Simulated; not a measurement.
**NbRu: the effect of functional**

The system is NbRu.

```
Ru Nb
1.0
     3.00000    0.00000    0.00000
     0.00000    3.00000    0.00000
     0.00000    0.00000    3.38000
Ru Nb
1 1
Cartesian
  1.5000 1.5000 1.6900
  0.0000 0.0000 0.0000
```

Alike in all runs:

- Program: an electronic-structure code
- Task: equation of state
- Potentials or basis: built-in PAW
- k mesh: 9 × 9 × 8
- Occupations: fermi-dirac, width 0.05 eV
- Spin: no spin polarisation

Problem. One run gave: V0 of scaled cells 15.78 Å³/atom; B0 247 GPa. Which functional did it use?
A. LDA
B. r2SCAN
C. PBEsol

Solution. B.

| functional | cutoff | V0 of scaled cells (Å³/atom) | B0 (GPa) |
| --- | --- | --- | --- |
| LDA | 420 eV | 15.19 | 266 |
| PBEsol | 420 eV | 15.48 | 253 |
| r2SCAN | 500 eV | 15.78 | 247 |

Caveats: the cell was scaled at fixed shape and fractional positions, which overstates the stiffness of a crystal with free parameters, most of all of layers and chains; the PAW data sets come from PBE, with cores solved anew for the run's functional, which leaves a small shift of forces and pressure.

Not every run made on this cell is shown here.

Wall times with 2 atoms in the input: LDA equation of state, 11 s; PBEsol equation of state, 13 s; r2SCAN equation of state, 28 s. They ran on 2 threads of Intel Xeon at 2.7 GHz. The times give a sense of scale, and aren't a controlled comparison. The hosts were shared, and the program was a development build.
